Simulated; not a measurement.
Runs of the program on Li3ClO. It takes space group Pm-3m (No. 221, cubic). The conventional cell has a = 3.908 Å, b = 3.908 Å, c = 3.908 Å, α = 90.00°, β = 90.00°, γ = 90.00°. Cl (site symmetry m-3m) is surrounded by 12 Li at 2.76 Å. Around O (site symmetry m-3m) lie 6 Li at 1.95 Å. Li (site symmetry 4/mmm) has 2 O at 1.95 Å as nearest neighbours. The cell comes from a database or a generator and needn't be the stable form of this composition.

| task | level | cell | k mesh | cutoff (eV) | smearing | points for each segment of the path | gap on the mesh (eV) | pressure (GPa) | relaxed volume (Å³/atom) |
| --- | --- | --- | --- | --- | --- | --- | --- | --- | --- |
| Born charges and dielectric tensor | PBE | as given | 6 × 6 × 6 | 420 | fixed | - | (a) | - | - |
| relaxation of cell and atoms | r2SCAN | relaxed | 7 × 7 × 7 | 500 | fermi-dirac 0.05 eV | - | 5.77 | 0.0 | 11.41 |
| relaxation of cell and atoms | LDA | relaxed | 7 × 7 × 7 | 420 | fermi-dirac 0.05 eV | - | 4.87 | 0.0 | 10.72 |
| band structure | r2SCAN | as given | 7 × 7 × 7 | 500 | fermi-dirac 0.05 eV | 14 | 5.52 | (b) | - |
| relaxation of cell and atoms | PBE | relaxed | 7 × 7 × 7 | 420 | fermi-dirac 0.05 eV | - | 4.86 | 0.0 | 11.74 |
| relaxation of cell and atoms | PBEsol | relaxed | 7 × 7 × 7 | 420 | fermi-dirac 0.05 eV | - | 4.92 | 0.0 | 11.32 |

Alike in all rows: potentials or basis built-in PAW; no spin polarisation.

Problem. Fill in the values left out.

Solution. (a) 4.73; (b) -2.4.

Caveats: odd divisions of the mesh miss points on the zone boundary, where band edges often lie, so the gap on the mesh can be too wide (some runs); the plane-wave basis is chosen anew once the cell has moved, so the energies of steps on either side of that aren't comparable (some runs); the PAW data sets come from PBE, with cores solved anew for the run's functional, which leaves a small shift of forces and pressure (some runs).

A k mesh can miss the band edges.

Cost: 6 timed runs behind this (inputs of 5 atoms) needed 4.2 to 13 s of wall time each (median 7.1 s), on one thread of Intel Xeon at 2.3 GHz. Among them: PBE cell relaxation, 4.2 s; LDA cell relaxation, 6.8 s; r2SCAN band structure, 7 s; PBEsol cell relaxation, 7.3 s; r2SCAN cell relaxation, 10 s. Launch command: `dft run input.yaml --threads 1 --pin off --max-ram 3584MiB --backend cpu --events-out ev --progress --plain --runs-dir out`. This isn't a like-for-like benchmark. The hosts were shared, so the times are rough. The program was a development build.
